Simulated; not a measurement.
# IrO₂ — Ir-193 nuclear quadrupole resonance

Cell: an entry of the Crystallography Open Database (COD; perhaps a calculated or model structure), its atoms then relaxed with PBE in this cell.

Space group P4_2/mnm (No. 136); a = 4.5051, c = 3.1586 Å.

```
site  Wyckoff  site symmetry       x       y       z
  Ir       2a           m.mm  0.0000  0.0000  0.0000
   O       4f           m.2m  0.3083  0.3083  0.0000
```

One atom of each set is listed.

Computed with an electronic-structure code: DFT, PBE, plane waves and PAW (field gradients read without the response of the frozen cores, which leaves them typically 4 to 6 % off), scalar-relativistic, collinear spin, 420 eV cutoff, Γ-centred 4×4×6 k-points, Fermi–Dirac smearing 0.02 eV. Start moments as typed (μB): 1 on each Ir, none on the rest.

Ir-193: I = 3/2, Q = 751.0 mb (year-2017 value). Static lattice, zero field.

**Question.** Predict the zero-field Ir-193 lines of each site.

**Answer.** For I = 3/2 there is one line, ν = (|C_Q|/2)(1 + η²/3)^½.

```csv
site,atoms,V_zz (10²¹ V/m²),C_Q (MHz),η,line frequencies (MHz)
Ir,2,-11.59,-211,0.90,118.6
```

**Question.** And for Ir-191 (I = 3/2, Q = 816.0 mb) on Ir?

**Answer.** C_Q scales with Q to -229 MHz, with lines at 128.9 MHz.

At this cell the PBE pressure is 5 GPa, so with PBE the cell would grow if it were relaxed. The run finds no gap above 0.1 eV (a metal, or nearly one), so the gradients can move by 10 % or more with the k-mesh. Spin–orbit coupling is left out, which by the program's warning shifts gradients at and beside heavy atoms such as Ir by some per cent, and by up to a factor of two. Semilocal functionals can leave a metal where correlation in the d or f shell opens a gap in the real compound, and that would change the values at and beside Ir. The start moments die out, and the run ends without spin.

Timing: the run behind this (6 atoms in its input) needed 10 s of wall time on one thread of AMD EPYC 9R14 (Zen 4), with a peak memory of 0.47 GiB. Command: `dft run input.yaml --threads 1 --pin off --max-ram 3072MiB --backend cpu --events-out ev --progress --plain --runs-dir out`. The host was shared, so the time is rough. The program was a development build.
